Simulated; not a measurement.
## Li2PdO2: do energies and stresses tell the same story?

All numbers below come from DFT r2SCAN, scalar-relativistic, plane waves, PAW.

Settings: cutoff 500 eV, Γ-centred mesh 12×12×12 on the computed 5-atom cell, Gaussian smearing of 0.02 eV; no spin polarisation.

Relaxed cell: Immm, a = 2.991 Å, b = 3.743 Å, c = 9.203 Å, α = 90.00°, β = 90.00°, γ = 90.00°, 5 atoms in the primitive cell. Whether it is the stable form of this composition wasn't checked.

Energies at zero smearing and pressures from the stress tensor, at volumes with shape and atoms relaxed:
| V (Å³/atom) | E − E(first) (meV/atom) | P (GPa) |
| --- | --- | --- |
| 9.686 | 0.00 | 6.98 |
| 9.995 | -9.72 | 3.20 |
| 10.304 | -12.72 | 0.01 |
| 10.613 | -10.03 | -2.70 |
| 10.922 | -2.56 | -4.96 |

Question: Check P = −dE/dV between neighbouring volumes, and get the bulk modulus from the pressures alone.

Answer: With 1 eV/Å³ = 160.2 GPa:
```
middle V (Å³/atom)  −ΔE/ΔV (GPa) mean P (GPa)
             9.840         5.038         5.092
            10.149         1.555         1.603
            10.458        -1.395        -1.347
            10.767        -3.870        -3.831
```

The two differ by 0.05 GPa at most. The mean of two end pressures misses the average over a step by about ΔV² P″/12, up to 0.05 GPa here; with that taken off 0.01 GPa remains. Around V = 10.304 Å³/atom, the two neighbours give B = −V ΔP/ΔV = 10.304 × 5.90 / 0.618 = 98.3 GPa, against B0 = 97.8 GPa from the Birch–Murnaghan fit of the energies.

Wall-clock times with 5 atoms in the input, where recorded: r2SCAN single point, 2.7 min; r2SCAN cell relaxation, 2.9 min; r2SCAN fixed-volume relaxation (4 runs), 3.3 to 3.8 min each. They ran on one thread (processor not recorded). Each time covers all that its run computed. The program was a development build.
